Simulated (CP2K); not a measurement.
# NbIr (P4/mmm) in CP2K: relaxation of cell and atoms with PBEsol

Aim: the relaxation of cell and atoms of NbIr with PBEsol.

Program: CP2K 2026.2. These are calculated values, not measurements. Logs are shortened: lines on timing, memory, paths and dates and some standing lists are left out, and cuts for length are marked.

## 1. The crystal as given

Symmetry: P4/mmm, No. 123, tetragonal system. The conventional cell has a = 2.850 Å, b = 2.850 Å, c = 3.861 Å, α = 90.00°, β = 90.00°, γ = 90.00°. Around Ir (site symmetry 4/mmm) lie 8 Nb at 2.79 Å and 4 Ir at 2.85 Å. Nb (site symmetry 4/mmm) has 8 Ir at 2.79 Å and 4 Nb at 2.85 Å as nearest neighbours.

## 2. Relaxation of cell and atoms, PBEsol, target pressure 5 GPa, at which the enthalpy is minimised

nbir_vcrelax.inp

```
&GLOBAL
  PROJECT nbir_vcrelax
  RUN_TYPE CELL_OPT
  PRINT_LEVEL LOW
&END GLOBAL
&FORCE_EVAL
  METHOD QS
  STRESS_TENSOR ANALYTICAL
  &DFT
    BASIS_SET_FILE_NAME BASIS_MOLOPT_UZH
    POTENTIAL_FILE_NAME POTENTIAL_UZH
    &MGRID
      CUTOFF 450
      REL_CUTOFF 60
      NGRIDS 4
    &END MGRID
    &QS
      METHOD GPW
      EPS_DEFAULT 1.0E-9
      EXTRAPOLATION USE_PREV_P
    &END QS
    &KPOINTS
      SCHEME MONKHORST-PACK 7 7 5
      GAMMA_CENTERED T
    &END KPOINTS
    &SCF
      SCF_GUESS ATOMIC
      EPS_SCF 1.0E-6
      MAX_SCF 100
      ADDED_MOS 16
      CHOLESKY OFF
      EPS_EIGVAL 1.0E-7
      &DIAGONALIZATION ON
        ALGORITHM STANDARD
      &END DIAGONALIZATION
      &MIXING ON
        METHOD BROYDEN_MIXING
        ALPHA 0.4
        BETA 1.5
        NBUFFER 8
      &END MIXING
      &SMEAR ON
        METHOD FERMI_DIRAC
        ELECTRONIC_TEMPERATURE 300.56
      &END SMEAR
    &END SCF
    &XC
      &XC_FUNCTIONAL
        &GGA_X_PBE_SOL
        &END GGA_X_PBE_SOL
        &GGA_C_PBE_SOL
        &END GGA_C_PBE_SOL
      &END XC_FUNCTIONAL
    &END XC
    &PRINT
      &KPOINTS ON
      &END KPOINTS
      &MULLIKEN ON
        &EACH
          CELL_OPT 0
        &END EACH
        ADD_LAST NUMERIC
      &END MULLIKEN
      &MO ON
        ENERGIES T
        OCCUPATION_NUMBERS T
        &EACH
          QS_SCF 0
          CELL_OPT 0
        &END EACH
        ADD_LAST NUMERIC
      &END MO
      &LOWDIN ON
        &EACH
          CELL_OPT 0
        &END EACH
        ADD_LAST NUMERIC
      &END LOWDIN
      &HIRSHFELD ON
        SHAPE_FUNCTION DENSITY
        &EACH
          CELL_OPT 0
        &END EACH
        ADD_LAST NUMERIC
      &END HIRSHFELD
    &END PRINT
  &END DFT
  &SUBSYS
    &CELL
      ABC 2.8503474350 2.8503474350 3.8610000000
      ALPHA_BETA_GAMMA 90.0000000000 90.0000000000 90.0000000000
      PERIODIC XYZ
    &END CELL
    &COORD
      SCALED
      Ir  0.0000000000 0.0000000000 0.0000000000
      Nb  0.5000000000 0.5000000000 0.5000000000
    &END COORD
    &KIND Ir
      BASIS_SET TZVP-MOLOPT-PBE-GTH-q17
      POTENTIAL GTH-PBE-q17
    &END KIND
    &KIND Nb
      BASIS_SET TZVP-MOLOPT-PBE-GTH-q13
      POTENTIAL GTH-PBE-q13
    &END KIND
    &PRINT
      &ATOMIC_COORDINATES ON
      &END ATOMIC_COORDINATES
      &CELL ON
      &END CELL
    &END PRINT
  &END SUBSYS
  &PRINT
    &FORCES ON
    &END FORCES
    &STRESS_TENSOR ON
    &END STRESS_TENSOR
  &END PRINT
&END FORCE_EVAL
&MOTION
  &CELL_OPT
    OPTIMIZER BFGS
    MAX_ITER 40
    MAX_FORCE [eV*angstrom^-1] 0.03
    RMS_FORCE [eV*angstrom^-1] 0.03
    MAX_DR 1.0E-2
    RMS_DR 1.0E-2
    EXTERNAL_PRESSURE [bar] 50000.0
    PRESSURE_TOLERANCE [bar] 300
    KEEP_SPACE_GROUP T
  &END CELL_OPT
  &PRINT
    &TRAJECTORY ON
    &END TRAJECTORY
    &CELL ON
    &END CELL
    &FORCES ON
    &END FORCES
    &STRESS ON
    &END STRESS
    &RESTART OFF
    &END RESTART
    &RESTART_HISTORY OFF
    &END RESTART_HISTORY
  &END PRINT
&END MOTION
```

Potentials or basis: POTENTIAL_UZH Ir GTH-PBE-q17, Nb GTH-PBE-q13; TZVP-MOLOPT-PBE-GTH basis.

Command:

```sh
> OMP_NUM_THREADS=1 cp2k.psmp -i nbir_vcrelax.inp -o nbir_vcrelax.out
```

nbir_vcrelax.out:

```text

 CP2K| version string:                                       CP2K version 2026.2
 CP2K| Input file name                                          nbir_vcrelax.inp

 GLOBAL| Force Environment number                                              1
 GLOBAL| Basis set file name                                    BASIS_MOLOPT_UZH
 GLOBAL| Potential file name                                       POTENTIAL_UZH
 GLOBAL| MM Potential file name                                     MM_POTENTIAL
 GLOBAL| Coordinate file name                                      __STD_INPUT__
 GLOBAL| Method name                                                        CP2K
 GLOBAL| Project name                                               nbir_vcrelax
 GLOBAL| Run type                                                       CELL_OPT
 GLOBAL| FFT library                                                       FFTW3
 GLOBAL| Diagonalization library                                       ScaLAPACK
[... 7 lines left out ...]
 GLOBAL| CPU model name                          Intel(R) Xeon(R) Platinum 8488C

 CELL| Volume [angstrom^3]:                                            31.368619
 CELL| Vector a [angstrom]:       2.850     0.000     0.000   |a| =     2.850347
 CELL| Vector b [angstrom]:       0.000     2.850     0.000   |b| =     2.850347
 CELL| Vector c [angstrom]:       0.000     0.000     3.861   |c| =     3.861000
 CELL| Angle (b,c), alpha [degree]:                                    90.000000
 CELL| Angle (a,c), beta  [degree]:                                    90.000000
 CELL| Angle (a,b), gamma [degree]:                                    90.000000
 CELL| Numerically orthorhombic:                                             YES
 CELL| Periodicity                                                           XYZ

 CELL_REF| Volume [angstrom^3]:                                        31.368619
 CELL_REF| Vector a [angstrom     2.850     0.000     0.000   |a| =     2.850347
 CELL_REF| Vector b [angstrom     0.000     2.850     0.000   |b| =     2.850347
 CELL_REF| Vector c [angstrom     0.000     0.000     3.861   |c| =     3.861000
 CELL_REF| Angle (b,c), alpha [degree]:                                90.000000
 CELL_REF| Angle (a,c), beta  [degree]:                                90.000000
 CELL_REF| Angle (a,b), gamma [degree]:                                90.000000
 CELL_REF| Numerically orthorhombic:                                         YES
 CELL_REF| Periodicity                                                       XYZ

[... 8 lines left out ...]
 TOTAL NUMBERS AND MAXIMUM NUMBERS

  Total number of            - Atomic kinds:                                   2
                             - Atoms:                                          2
                             - Shell sets:                                     2
                             - Shells:                                        22
                             - Primitive Cartesian functions:                 13
                             - Cartesian basis functions:                     82
                             - Spherical basis functions:                     70

  Maximum angular momentum of- Orbital basis functions:                        3
                             - Local part of the GTH pseudopotential:          2
                             - Non-local part of the GTH pseudopotential:      4

 MODULE QUICKSTEP: ATOMIC COORDINATES IN ANGSTROM

   Atom Kind Element         X             Y             Z       Z(eff)     Mass
      1    1 Ir   77      0.000000      0.000000      0.000000  17.0000 192.2170
      2    2 Nb   41      1.425174      1.425174      1.930500  13.0000  92.9064

 SCF PARAMETERS         Density guess:                                    ATOMIC
                        --------------------------------------------------------
                        max_scf:                                             100
[... 7 lines left out ...]
                        --------------------------------------------------------
                        level_shift [a.u.]:                             0.000000
                        added MOs                                        16    0
                        --------------------------------------------------------
                        Mixing method:                            BROYDEN_MIXING
                                                charge density mixing in g-space
                        --------------------------------------------------------
                        Smear method:                                FERMI_DIRAC
                        Electronic temperature [K]:                        300.6
                        Electronic temperature [a.u.]:                  9.52E-04
                        Accuracy threshold:                             1.00E-10
                        --------------------------------------------------------
                        No outer SCF

 *******************************************************************************
                                    Kpoints
 *******************************************************************************
 BRILLOUIN| K-point scheme                                        Monkhorst-Pack
 BRILLOUIN| K-Point grid                                             7    7    5
[... 848 lines left out ...]
 --------------------------
 OPTIMIZATION STEP:      6
 --------------------------
[... 103 lines left out ...]
 OPT| Scaling factor                                                0.0000000000
 OPT| Step size                                                     0.0030698991
 OPT| Trust radius                                                  0.4724315332
 OPT| Decrease in energy                                                      NO
 OPT|
 OPT| Maximum step size                                             0.0030698991
 OPT| Convergence limit for maximum step size                       0.0100000000
 OPT| Maximum step size is converged                                         YES
 OPT|
 OPT| RMS step size                                                 0.0010082658
 OPT| Convergence limit for RMS step size                           0.0100000000
 OPT| RMS step size is converged                                             YES
 OPT|
 OPT| Maximum gradient                                              0.0000033981
 OPT| Convergence limit for maximum gradient                        0.0005834072
 OPT| Maximum gradient is converged                                          YES
 OPT|
 OPT| RMS gradient                                                  0.0000011566
 OPT| Convergence limit for RMS gradient                            0.0005834072
 OPT| RMS gradient is converged                                              YES
 OPT|
 OPT| Pressure deviation [bar]                                     -3.8513948038
 OPT| Pressure tolerance [bar]                                    300.0000000000
 OPT| Pressure is converged                                                  YES
 OPT| **************************************************************************

 *******************************************************************************
 ***                    GEOMETRY OPTIMIZATION COMPLETED                      ***
 *******************************************************************************

 write_final_structure: Optimization converged, writing XYZ file gladly:
  nbir_vcrelax-FINAL-1_6.xyz

 write_final_structure: Optimization converged, writing CIF file gladly:
  nbir_vcrelax-FINAL-1_6.cif

 write_final_structure: Done!

                    Reevaluating energy at the minimum

 CELL| Volume [angstrom^3]:                                            30.852738
 CELL| Vector a [angstrom]:       2.852     0.000     0.000   |a| =     2.852057
 CELL| Vector b [angstrom]:       0.000     2.852     0.000   |b| =     2.852057
 CELL| Vector c [angstrom]:       0.000     0.000     3.793   |c| =     3.792953
 CELL| Angle (b,c), alpha [degree]:                                    90.000000
 CELL| Angle (a,c), beta  [degree]:                                    90.000000
 CELL| Angle (a,b), gamma [degree]:                                    90.000000
 CELL| Numerically orthorhombic:                                             YES
 CELL| Periodicity                                                           XYZ
[... 252 lines left out ...]
 MO|     30               1.610820              43.832639               0.000000
 MO|     31               1.684530              45.838388               0.000000
 MO| Sum:                                                              30.000000
 MO| E(Fermi):            0.612834 a.u.         16.676061 eV
 MO| Band gap:            0.092701 a.u.          2.522535 eV

 MO| EIGENVALUES AND OCCUPATION NUMBERS FOR K POINT 7
 MO|
 MO|  Index      Eigenvalue [a.u.]        Eigenvalue [eV]             Occupation
 MO|      1              -2.759281             -75.083862               2.000000
 MO|      2              -1.388029             -37.770193               2.000000
 MO|      3              -1.193893             -32.487493               2.000000
 MO|      4              -1.191421             -32.420206               2.000000
 MO|      5              -1.190481             -32.394643               2.000000
 MO|      6              -0.532175             -14.481221               2.000000
[... 134 lines left out ...]
 MO|     30               1.610820              43.832639               0.000000
 MO|     31               1.684530              45.838388               0.000000
 MO| Sum:                                                              30.000000
 MO| E(Fermi):            0.612834 a.u.         16.676061 eV
 MO| Band gap:            0.092701 a.u.          2.522535 eV

 MO| EIGENVALUES AND OCCUPATION NUMBERS FOR K POINT 11
 MO|
 MO|  Index      Eigenvalue [a.u.]        Eigenvalue [eV]             Occupation
 MO|      1              -2.759450             -75.088456               2.000000
 MO|      2              -1.389748             -37.816959               2.000000
 MO|      3              -1.194467             -32.503105               2.000000
 MO|      4              -1.192075             -32.438010               2.000000
 MO|      5              -1.186444             -32.284771               2.000000
 MO|      6              -0.533723             -14.523331               2.000000
[... 134 lines left out ...]
 MO|     30               1.606229              43.707723               0.000000
 MO|     31               1.664917              45.304694               0.000000
 MO| Sum:                                                              31.799451
 MO| E(Fermi):            0.612834 a.u.         16.676061 eV

 [... the levels of further k-points ...]

 !-----------------------------------------------------------------------------!
                     Mulliken Population Analysis

 #  Atom  Element  Kind  Atomic population                           Net charge
       1     Ir       1         17.311376                             -0.311376
       2     Nb       2         12.688624                              0.311376
 # Total charge                             30.000000                  0.000000

 !-----------------------------------------------------------------------------!

 !-----------------------------------------------------------------------------!
                           Hirshfeld Charges

  #Atom  Element  Kind  Ref Charge     Population                    Net charge
      1       Ir     1      17.000         17.199                        -0.199
      2       Nb     2      13.000         12.801                         0.199

  Total Charge                                                           -0.000
 !-----------------------------------------------------------------------------!

 LOWDIN POPULATION ANALYSIS

 #  Atom  Element  Kind  Atomic population                           Net charge
       1     Ir       1         16.837826                              0.162174
       2     Nb       2         13.162174                             -0.162174
 # Total charge                             30.000000                  0.000000

 ENERGY| Total FORCE_EVAL ( QS ) energy [hartree]           -161.666150180761775
```

Run time: 8 min. Hardware: 1 thread of Intel Xeon Platinum 8488C (Sapphire Rapids), shared host; peak memory 0.48 GiB.

What came out:

- Free energy: -4399.1597 eV
- Relaxed volume: 15.43 Å³/atom
- Relaxed cell: a = 2.852 Å, b = 2.852 Å, c = 3.793 Å, α = 90.00°, β = 90.00°, γ = 90.00°
- Space group after relaxing (to 0.05 Å): P4/mmm (No. 123)
- Energy change on relaxing (the enthalpy is what falls): +0.8 meV/atom
- Ionic steps: 8
- Pressure after relaxing: 5.0 GPa
- Band gap on the k mesh: none (metal or under the smearing width)
- Mulliken charges: Ir -0.31; Nb +0.31 e
- Hirshfeld charges: Ir -0.20; Nb +0.20 e

The path:
| step | energy change (eV) | largest force (eV/Å) | volume (Å³) |
| --- | --- | --- | --- |
| 1 | 0.0000 | 0.0000 | 31.37 |
| 2 | 0.0000 | 0.0000 | 31.28 |
| 3 | 0.0081 | 0.0000 | 30.79 |
| 4 | 0.0075 | 0.0000 | 30.79 |
| 5 | 0.0020 | 0.0000 | 30.86 |
| 6 | 0.0017 | 0.0000 | 30.85 |
| 7 | 0.0017 | 0.0000 | 30.85 |
| 8 | 0.0017 | 0.0000 | 30.85 |

Final structure:
```cif
data_structure
_symmetry_space_group_name_H-M 'P 1'
_symmetry_Int_Tables_number 1
_cell_length_a 2.8521
_cell_length_b 2.8521
_cell_length_c 3.7930
_cell_angle_alpha 90.000
_cell_angle_beta 90.000
_cell_angle_gamma 90.000
_cell_volume 30.85
loop_
_atom_site_label
_atom_site_type_symbol
_atom_site_fract_x
_atom_site_fract_y
_atom_site_fract_z
_atom_site_occupancy
Ir1 Ir 0.00000 0.00000 0.00000 1
Nb1 Nb 0.50000 0.50000 0.50000 1
```

Caveat: Mulliken charges move with the basis; the potentials were made for another functional, which shifts forces and pressure; the basis of atomic orbitals isn't converged, which shifts pressures, moduli and gaps. The run has no spin-orbit coupling, so splittings on Ir are missing.
